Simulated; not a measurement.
**CSO under changes of volume**

One of the cells (26.051 Å³/atom); the others are scaled copies at fixed shape and fractional positions:

```
S O C
1.0
     2.60072   -3.62786    0.00000
     2.60072    3.62786    0.00000
    -0.93099    0.00000    4.14162
S O C
1 1 1
Direct
  0.31168 0.31168 0.99850
  0.78374 0.78374 0.43643
  0.58039 0.58039 0.24835
```

The cell comes from a database or a generator and needn't be the stable form of this composition.

* Program: an electronic-structure code
* Functional: LDA
* Potentials or basis: built-in PAW
* Cutoff: 420 eV (not typed: the program's choice for these potentials)
* k mesh: 7 × 7 × 7
* Occupations: fermi-dirac, width 0.05 eV
* Spin: no spin polarisation

```csv
volume (Å³/atom),energy over the lowest point (meV/atom),pressure (GPa),gap on the mesh (eV),largest force (eV/Å)
24.488,3.39,1.8,4.91,1.646
25.009,0.00,0.3,4.87,1.004
25.530,?,?,?,?
26.051,6.50,-2.2,4.78,1.479
26.572,15.57,-3.3,4.74,2.199
27.093,27.99,-4.3,4.69,2.873
27.614,43.49,-5.2,4.65,3.504
```

Q: What does the run at 25.530 Å³/atom give?

A: Energy over the lowest point 1.21 meV/atom; pressure -1.0 GPa; gap on the mesh 4.83 eV; largest force 1.115 eV/Å.

Worked out: A Birch-Murnaghan fit of order 3 (a polynomial in V^(-2/3)) to the other rows has its minimum at 25.13 Å³/atom with B0 = V·E''(V) = 66 GPa and B' = 3.9 at fixed shape and positions, which overstates the stiffness. It gives 1.18 meV/atom at 25.530 Å³/atom, against the run's 1.21, and -dE/dV = -1.0 GPa, against -1.0. A straight line through the other rows of the gap, of slope -2.18 eV per unit of ln V, gives 4.82 eV, against the run's 4.83.

Energies are extrapolated to zero smearing.

Caveats: odd divisions of the mesh miss points on the zone boundary, where band edges often lie, so the gap on the mesh can be too wide; the PAW data sets come from PBE, with cores solved anew for the run's functional, which leaves a small shift of forces and pressure; forces of over 1 eV/Å show positions far from the minimum, so gaps and moduli don't describe the material at rest.

A mesh can miss the band edges.

Time and hardware: 7 timed runs behind this (LDA single point; inputs of 3 atoms) took 2 to 3.1 s of wall time each (median 2.4 s), on 2 threads of Intel Xeon 6975P-C (Granite Rapids). Launch command: `dft run input.yaml --threads 2 --pin off --max-ram 5632MiB --backend cpu --events-out ev --progress --plain --runs-dir out`. The hosts were shared with other jobs. The program was a development build.
